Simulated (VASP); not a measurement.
Crystal: LaAs.

```
La As
1.0
     5.71008    0.00000    0.00000
     0.00000    5.71008    0.00000
     0.00000    0.00000    5.71008
La As
4 4
Direct
  0.50000 0.00000 0.00000
  0.00000 0.50000 0.00000
  0.00000 0.00000 0.50000
  0.50000 0.50000 0.50000
  0.00000 0.00000 0.00000
  0.00000 0.50000 0.50000
  0.50000 0.00000 0.50000
  0.50000 0.50000 0.00000
```

The cell isn't the ideal one: volume scaled by 0.8.

| Quantity | Value |
| --- | --- |
| Program | VASP 6.6.1 |
| Task | relaxation of cell and atoms |
| Functional | LDA |
| Potentials or basis | VASP PAW LDA potentials, release 64 (La, As) |
| Cutoff | 600 eV |
| k mesh | 5 × 5 × 5 |
| Occupations | gaussian, width 0.05 eV |
| Spin | no spin polarisation |

At the start: pressure 19.5 GPa; volume 23.27 Å³/atom.

Problem. How do energy, volume and symmetry change on relaxing?

Solution. Over 6 steps the energy falls by 241.7 meV/atom and the volume is 27.88 Å³/atom (+19.8 %); space group Fm-3m (No. 225, to 0.05 Å).

The path:
```
step  energy change (eV)  largest force (eV/Å)  pressure (GPa)  volume (Å³)
   1              0.0000                0.0000           19.48       186.18
   2             -0.0646                0.0000          -10.01       273.29
   3             -1.9316                0.0000           -0.48       224.46
   4             -1.9336                0.0000           -0.08       223.29
   5             -1.9337                0.0000            0.05       222.89
   6             -1.9337                0.0000            0.00       223.03
```

Final structure:
```
La As
1.0
     6.06437    0.00000    0.00000
     0.00000    6.06437    0.00000
     0.00000    0.00000    6.06437
La As
4 4
Cartesian
  3.0322 0.0000 0.0000
  0.0000 3.0322 0.0000
  0.0000 0.0000 3.0322
  3.0322 3.0322 3.0322
  0.0000 0.0000 0.0000
  0.0000 3.0322 3.0322
  3.0322 0.0000 3.0322
  3.0322 3.0322 0.0000
```

Timing: the LDA cell relaxation behind this (8 atoms in its input) took 10 min of wall time on one MPI rank of Intel Xeon 6975P-C (Granite Rapids). The host was shared with other jobs, which can slow a run.
